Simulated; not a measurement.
Theory: DFT PBE, scalar-relativistic, plane waves, PAW. Settings: cutoff 420 eV, Γ-centred meshes spaced at most about 0.3 Å⁻¹, and about 0.25 Å⁻¹ or finer for metals (2π included), Gaussian smearing. No spin polarisation.

These are static total energies at zero pressure.

Two forms of BeAu were relaxed alike.

A. Space group P2_13 (No. 198), cubic, a = 4.713 Å. Around Be lie 7 Au at 2.51–2.53 Å and 6 Be at 2.91 Å; Au has 7 Be at 2.51–2.53 Å and 6 Au at 2.91 Å.

B. Space group Fm-3m (No. 225), cubic, a = 4.855 Å. Be has 6 Au at 2.43 Å; around Au lie 6 Be at 2.43 Å.

Question: Which would you expect to be lower, and how large is the difference?

Answer: A is lower, by 244 meV/atom. A has the FeSi (B20) type, space group P2_13 (No. 198), 13.1 Å³/atom and no gap on its mesh; B has the rock salt type, space group Fm-3m (No. 225), 14.3 Å³/atom and no gap. Counting all near atoms (those within 1.25 times the shortest distance at each site; a plus sign parts nearer from farther groups), A has Be 7+6, Au 7+6 and B has Be 6, Au 6. The denser one is the lower, and pressure would at first widen the difference. Origin: A, reached from a Materials Project cell; B, invented.

Spin–orbit coupling, which can matter for Au, is left out. Cells relaxed within their symmetry can be saddle points.
